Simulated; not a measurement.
**Si: the effect of functional**

Si:

```xyz
4
Lattice="3.7531 0.0000 0.0000 -1.8766 3.2503 0.0000 0.0000 0.0000 6.2033" Properties=species:S:1:pos:R:3 pbc="T T T"
Si    1.8766    1.0834    5.8125
Si    0.0000    2.1669    2.7108
Si    1.8766    1.0834    3.4925
Si    0.0000    2.1669    0.3909
```

This isn't the form of Si at room conditions, which is diamond.

The cell isn't the ideal one: volume scaled by 0.94.

Alike in all runs:

```yaml
Program: an electronic-structure code
Task: single point
Potentials_or_basis: built-in PAW
k_mesh: 8 × 8 × 4
Occupations: fermi-dirac, width 0.05 eV
Spin: no spin polarisation
```

```csv
functional,cutoff,gap on the mesh (eV),pressure (GPa),largest force (eV/Å)
PBEsol,420 eV (not typed: the program's choice for these potentials),0.16,6.1,0.02
r2SCAN,500 eV (not typed: the program's choice for these potentials),?,?,?
LDA,420 eV (not typed: the program's choice for these potentials),0.18,4.2,0.01
```

Question: What does the run with functional r2SCAN give?

Answer: gap on the mesh 0.46 eV; pressure 7.1 GPa; largest force 0.02 eV/Å.

Caveats: the PAW data sets come from PBE, with cores solved anew for the run's functional, which leaves a small shift of forces and pressure.

A k mesh can miss the band edges.

Wall times with 4 atoms in the input: LDA single point, 2.4 s; PBEsol single point, 2.8 s; r2SCAN single point, 5.5 s. They ran on one thread of Intel Xeon at 2.3 GHz. This isn't a like-for-like benchmark. The hosts were shared with other jobs. The program was a development build.
